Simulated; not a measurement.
Debugging the spin response to a magnetic field of TiGa, space group P4/mmm (the Python package of the program (0.2.0)).

The script, `run_zeeman.py`:
```python
"""Spin moment of TiGa in a magnetic field."""

import dft as az
import numpy as np


def main() -> None:
    lattice = az.Lattice.of(
        [2.79596079, 0.0, 0.0],
        [0.0, 2.79596079, 0.0],
        [0.0, 0.0, 3.95288802],
    )
    sites = [
        ("Ti", [0.5, 0.5, 0.5]),
        ("Ga", [0.0, 0.0, 0.0]),
    ]
    cell = az.Crystal(lattice=lattice)
    for symbol, position in sites:
        cell = cell.atom(symbol, position)

    calc = (
        cell.calculation()
        .functional("PBEsol")
        .basis(550)
        .occupations(az.OccupationsMethod.FERMI_DIRAC)
        .scf(tolerance=1e-07)
        .spin("collinear")
    )
    # the field acts on the spins alone; such large fields lift the response over the noise
    rows = []
    for tesla in [0, 250, 500]:
        report = (calc.magnetic_field(tesla) if tesla else calc).run(threads=1).report
        rows.append((tesla, report["magnetization_mub"], report["free_energy_ev"], report["components"].get("e_zeeman", 0.0)))
    print("         B (T)      moment muB            F eV  Zeeman term eV")
    for row in rows:
        print(f"{str(row[0]):>14s}  {row[1]:14.4f}  {row[2]:14.5f}  {row[3]:14.5f}")
    slope = np.polyfit([row[0] for row in rows], [row[1] for row in rows], 1)[0]
    print(f"dM/dB = {1000 * slope:.4f} muB per 1000 T per cell")


if __name__ == "__main__":
    main()
```

```console
$ python run_zeeman.py
Traceback (most recent call last):
  File "run_zeeman.py", line 42, in <module>
    main()
    ~~~~^^
  File "run_zeeman.py", line 32, in main
    report = (calc.magnetic_field(tesla) if tesla else calc).run(threads=1).report
             ~~~~~~~~~~~~~~~~~~~~~~~~~~~~~~~~~~~~~~~~~~~~~~~~~~~^^^^^^^^^^^
  ...
dft.errors.InputError: no k-points: add .kpoints(mesh), or .kpoints with spacing=, density= or length=, or points= for k-points listed one by one  [kpoints.mp_grid]
```
(Library frames cut from the traceback.)

Why does it end like this?

The fault: the k-points aren't stated. The change:

```diff
--- before
+++ after
@@ -24,2 +24,3 @@
         .basis(550)
+        .kpoints(mesh=(8, 8, 5))
         .occupations(az.OccupationsMethod.FERMI_DIRAC)
```

After the fix:

Output of `python run_zeeman.py`:
```text
RunWarning: this spin-polarised run has no starting moment large enough to seed its density, so its SCF can try parallel moments of its own, which can die out, and starts no order whose moments cancel. Behind that start scf.lower_state_search: light tries no other order and makes no probe for moments, and off searches [...]
         B (T)      moment muB            F eV  Zeeman term eV
             0          0.0000     -6218.16816         0.00000
           250          0.1012     -6218.16892        -0.00146
           500          0.1754     -6218.17096        -0.00508
dM/dB = 0.3508 muB per 1000 T per cell
```
(Warnings from the package without file and line, shortened.)

What to keep in mind:
- Total energies depend on the potentials; only differences at equal settings carry meaning. A total without «per atom» is that of the cell as typed.
- The mesh is modest for a metal, so energies can be off by several to tens of meV an atom and pressures by half a GPa or more; differences at equal mesh fare better.
- The structure comes from a database of computed cells and needn't be a stable or known phase.
- Orbital magnetism is left out. The response of a metal hangs strongly on mesh and smearing, and a straight-line fit holds only where the moment is linear in the field.
- It ran for 16 s on 1 thread of Arm Neoverse V2 (shared host), peak memory 0.43 GiB.

(Lines on the test bed's own set-up are left out of the output.)
